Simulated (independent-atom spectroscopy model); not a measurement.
Simulated characterisation of VAg₃O₄

Density 6.039 g/cm³ (from a cell in the Crystallography Open Database); formula mass 439 g/mol; mass fractions V 11.6 %, Ag 73.8 %, O 14.6 %.

**Photoelectron survey.** Simulated without chemical shifts from Dirac-Slater cross sections, dipole angular factors and TPP-2M paths; analyser transmission is flat. The TPP-2M gap parameter is set to 0, which shortens the paths if the solid is an insulator. Listed are full shells bound by more than 14 eV, with kinetic energy above 150 eV and area above 1 % of the strongest (a doublet is listed only if both partners pass the cuts on binding and kinetic energy, and then whole if its stronger partner passes 1 %); Auger lines and the 2s levels of N, O and F are left out, and shallow levels are bands in real solids.

Conditions: photon energy 1486.7 eV, 45° between source and analyser.

| binding energy (eV) | assignment | relative intensity |
| --- | --- | --- |
| 37.2 | V 3p | 3.7 |
| 58.3 | Ag 4p3/2 | 14.5 |
| 63.7 | Ag 4p1/2 | 7.5 |
| 66.3 | V 3s | 1.8 |
| 97.0 | Ag 4s | 6.4 |
| 368.3 | Ag 3d5/2 | 100.0 |
| 374.0 | Ag 3d3/2 | 68.6 |
| 512.1 | V 2p3/2 | 17.2 |
| 519.8 | V 2p1/2 | 8.8 |
| 532.0 | O 1s | 29.1 |
| 573.0 | Ag 3p3/2 | 63.0 |
| 603.8 | Ag 3p1/2 | 30.7 |
| 626.7 | V 2s | 8.3 |
| 719.0 | Ag 3s | 19.2 |

**Electron mean free paths.** Computed with TPP-2M (inelastic) and free-atom Dirac partial waves (elastic, transport); the effective attenuation length for overlayers is L = λ(1 − 0.738 ω) with albedo ω = λ/(λ + λ_tr). The TPP-2M gap parameter is set to 0, which shortens the paths if the solid is an insulator. Both formulas are extrapolated above 2 keV.

TPP-2M valence count per formula unit: 62; free-electron plasmon energy 26.6 eV.

```tsv
energy (eV)	inelastic λ (nm)	elastic (nm)	transport (nm)	albedo	attenuation length (nm)
283	0.767	0.569	1.59	0.325	0.583
500	1.11	0.775	2.66	0.294	0.865
700	1.40	0.929	3.81	0.269	1.12
922	1.71	1.08	5.27	0.246	1.40
1000	1.82	1.13	5.79	0.239	1.50
1200	2.09	1.25	7.30	0.223	1.75
2000	3.12	1.67	14.2	0.180	2.70
5000	6.57	2.95	53.0	0.110	6.03
```

**Core-loss edges.** Calculated core-loss signals from Born partial cross sections, each subshell integrated from its own tabulated edge; fine structure, white lines and giant resonances are missing. Listed are K, p, d and f edges from 35 to 3200 eV; where a pair is split by more than 0.35 of the window only the lower edge is given, and overlap of windows is ignored.

Conditions: 80 keV beam, collection semi-angle 20 mrad, window 100 eV.

| edge (eV) | assignment | relative intensity | cross section (b) |
| --- | --- | --- | --- |
| 37 | V M2,3 | 41.3 | 112000 |
| 58 | Ag N2,3 | 100.0 | 90500 |
| 368 | Ag M4,5 | 21.9 | 19800 |
| 512 | V L2,3 | 3.0 | 8030 |
| 532 | O K | 3.3 | 2230 |
| 573 | Ag M2,3 | 2.6 | 2340 |

**Electron-excited X-ray lines.** Line intensities are computed for a thin foil, without absorption or detector efficiency. Only a fixed set of main lines is modelled (Kα, Kβ; from Sc Lℓ, Lη, Lα, Lβ1-4,6,15, Lγ1-3; from Gd Mα and Mβ, which are rough), and Siegbahn partners within 80 eV are merged at their weighted mean. Lines under 0.5 % are left out.

Conditions: 100 keV beam, spectrum up to 10 keV.

```
energy (keV)  assignment  relative intensity
       0.446        V Lℓ                 3.4
       0.454        V Lη                 1.1
       0.511     V Lα1,2                13.6
       0.518       V Lβ1                 4.8
       0.525     O Kα1,2                71.6
       0.590     V Lβ3,4                 1.2
       2.634       Ag Lℓ                 3.7
       2.806       Ag Lη                 1.1
       2.984    Ag Lα1,2               100.0
       3.151      Ag Lβ1                37.9
       3.223    Ag Lβ3,4                 9.3
       3.256      Ag Lβ6                0.71
       3.348   Ag Lβ2,15                 9.1
       3.520      Ag Lγ1                 3.5
       3.747    Ag Lγ2,3                 1.7
       4.950     V Kα1,2                32.7
       5.427     V Kβ1,3                 4.3
```
